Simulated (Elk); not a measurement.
An Elk run on Ba with settings drawn from a wide range, so not all are converged; totals and levels move with the basis, and no second program has checked them. Theory: DFT, Wu-Cohen GGA, all-electron APW+lo, Dirac cores, scalar-relativistic bands in Elk 11.2.3 with local patches. Elk's input is in atomic units.

Command: `OMP_NUM_THREADS=1 elk` The run took 28 s on 1 thread of Arm Neoverse N1, on a shared host, peak memory 0.11 GiB.

```
tasks
  0
  110
  115

xctype
  26

rgkmax
  8.5

gmaxvr
  14

lmaxapw
  12

lmaxo
  8

lmaxi
  2

nrmtscf
  2

nempty
  12

epspot
  1e-06

epsengy
  1e-05

maxscl
  100

swidth
  0.001

stype
  3

lradstp
  4

mixtype
  3

hmaxvr
  4

nxlo
  1

tforce
  .false.

lorbcnd
  .true.

autolinengy
  .true.

sppath
  './'

avec
  -4.85968173463 4.85968173463 4.85968173463
  4.85968173463 -4.85968173463 4.85968173463
  4.85968173463 4.85968173463 -4.85968173463

atoms
  1
  'Ba.in'
  1
  0.000000000000 0.000000000000 0.000000000000   0.000 0.000 0.000

ngridk
  5 5 5
```

Muffin-tin radii in the species files: Ba 2.38 bohr.

The cell comes from COD entry 9012729, which wasn't checked; take it as a given geometry. It is an old determination, and later ones may differ. The listed cell was then made from it by scaling, straining or moving an atom.

No spin–orbit coupling, which matters for the heavy atoms here.

Q: What does the run give?

A: It converged; total energy -8138.5389 Ha, charge error 0.0001 e; sphere charges Ba 52.66 e; gap none; Ba core levels 1s 37221.5, 2s 5877.2, 2p1/2 5536.7, 2p3/2 5154.9, 3s 1236.9, 3p1/2 1093.9, 3p3/2 1020.1, 3d3/2 768.9, 3d5/2 753.1, 4s 238.8, 4p1/2 186.8, 4p3/2 171.4 eV below the Fermi level; 16 SCF iterations.
